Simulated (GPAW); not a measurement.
Input of a GPAW 26.7.0 run:

File run.py:

```python
from ase.calculators.mixing import SumCalculator
from ase.eos import EquationOfState
from ase.io import Trajectory, read
from ase.units import GPa
from dftd4.ase import DFTD4
from gpaw import GPAW, PW

atoms = read('POSCAR')

traj = Trajectory('eos.traj', 'w')
volumes, energies = [], []
for x in [0.94, 0.96, 0.98, 1.0, 1.02, 1.04, 1.06]:
    a = atoms.copy()
    a.set_cell(atoms.cell * x**(1 / 3), scale_atoms=True)
    calc = GPAW(mode=PW(800),
                xc='MGGA_X_SCAN+MGGA_C_SCAN',
                kpts={'size': (7, 7, 7), 'gamma': True},
                occupations={'name': 'fermi-dirac', 'width': 0.05},
                nbands=29,
                convergence={'density': 1e-05, 'energy': 1e-05},
                maxiter=150,
                txt=f'eos-{x:.2f}.txt')
    a.calc = SumCalculator([calc, DFTD4(method='scan')])
    energies.append(a.get_potential_energy())
    volumes.append(a.get_volume())
    p = -a.get_stress()[:3].mean() / GPa
    calc.write(f'eos-{x:.2f}.gpw')
    traj.write(a)
    print(f'{x:.2f} {volumes[-1]:10.4f} A^3 {energies[-1]:14.6f} eV {p:9.3f} GPa', flush=True)

v0, e0, B = EquationOfState(volumes, energies, eos='birchmurnaghan').fit()
print(f'V0 = {v0:.4f} A^3, E0 = {e0:.6f} eV, B0 = {B / GPa:.2f} GPa')
```

POSCAR

```
LuAs
1.0
    0.0000000000      2.8381907470      2.8381907470
    2.8381907470      0.0000000000      2.8381907470
    2.8381907470      2.8381907470      0.0000000000
Lu As
1 1
Direct
    0.5000000000      0.5000000000      0.5000000000
    0.0000000000      0.0000000000      0.0000000000
```

Potentials or basis: GPAW PAW data sets (gpaw-data 1.2.1), pw.

Launch:

```console
$ OMP_NUM_THREADS=1 python run.py
```

Task: Estimate the equilibrium volume.

Result: 22.36 Å³/atom (rough: see the caveat).

Task: Predict the bulk modulus.

Result: 87 GPa (rough).

Energy against volume, from the lowest point:
```csv
volume (Å³/atom),energy (meV/atom)
21.491,9.90
21.948,2.16
22.405,0.00
22.863,2.96
23.320,10.49
23.777,22.05
24.234,37.52
```

Caveat: one-centre terms of the f shell are cut off; the PAW data sets were made with another functional, which shifts forces and pressure a little. The run has no spin-orbit coupling, so splittings on Lu are missing.

A run of the SCAN+D4 equation of state behind this (2 atoms in its input) needed 11 min (wall time) on one thread of Arm Neoverse V2. The host was shared with other jobs.
